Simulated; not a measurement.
# Calculated gradients around a point defect for SnS with Sb replacing Sn

Defect: Sb replacing Sn, cell charge +1, 54 atoms; a supercell of SnS (rock salt type, Fm-3m) built from a computed structure from the Materials Project (it need not be an observed phase), with all atoms left at the host's positions.

Space group Fm-3m (No. 225); a = 17.4318 Å.

```csv
site,Wyckoff,site symmetry,x,y,z
Sb,4b,m-3m,0.5000,0.0000,0.0000
Sn2,48i,m.m2,0.6667,0.1667,0.0000
Sn5,32f,.3m,0.8333,0.1667,0.1667
Sn15,24e,4m.m,0.0000,0.5000,0.3333
S28,32f,.3m,0.3333,0.8333,0.8333
S29,24e,4m.m,0.5000,0.0000,0.8333
S33,48h,m.m2,0.8333,0.1667,0.0000
S54,4a,m-3m,0.0000,0.5000,0.5000
```

One atom of each set is listed; the run and its k-mesh use a cell of 54 atoms with edges of 12.33, 12.33, 12.33 Å.

Computed with an electronic-structure code: DFT, PBE, plane waves and PAW, scalar-relativistic, 420 eV cutoff, Γ-centred 2×2×2 k-points, Fermi–Dirac smearing 0.01 eV, cell charge +1.

C_Q = eQV_zz/h, which is 24.18 MHz for Q = 1 b and V_zz = 10²¹ V/m²; η = (V_xx − V_yy)/V_zz.

Moments used: Q(121Sb) = -543.0 mb; Q(33S) = -69.40 mb. A dash for C_Q marks nuclei without such a moment.

Q: List the sites by distance from the defect with their parameters.

A: The run is not spin-polarised.

```tsv
site	atoms alike	distance (Å)	to the next image (Å)	V_zz (10²¹ V/m²)	η	C_Q (MHz)
Sb	1	0.00	12.33	0.00	–	0
S29	6	2.91	10.48	3.18	0.00	-5.33
Sn2	12	4.11	8.22	-0.64	0.44	–
S28	8	5.03	8.72	0.048	0.00	-0.081
Sn15	6	5.81	9.19	0.87	0.00	–
S33	12	6.50	6.50	-0.26	0.40	0.443
Sn5	8	7.12	7.12	0.022	0.00	–
S54	1	8.72	8.72	0.00	–	0
```

In the pure host every site is cubic and has no gradient, so all of these come from the defect and its images; values under about 0.05 can also be numerical noise.

The impurity has 6 S at 2.91 Å, 12 Sn at 4.11 Å.

The defect repeats with the cell of 54 atoms, so it feels its images. S33, Sn5 and S54 lie about as near to a second image as to the first, so V_zz and η there (zeros too) aren't those beside a lone defect. A uniform background compensates the cell's charge. Without spin–orbit coupling (the program notes it for Sn) the gradients can shift by some per cent, and by up to a factor of two as the program warns. With a gap of 0.6 eV on this mesh, small gradients can still move by 0.1 × 10²¹ V/m² or more as the k-mesh gets denser. The neighbours have not yet relaxed around the defect (largest force 0.34 eV/Å), and relaxing can change the values around it severalfold.

Run time: the run behind this (54 atoms in its input) took 41 s of wall time on 4 threads of Arm Neoverse V2. Command: `dft run input.yaml --threads 4 --pin off --max-ram 8192MiB --backend cpu --events-out ev --progress --plain --runs-dir out`. The machine was shared with other jobs. The program was a development build.
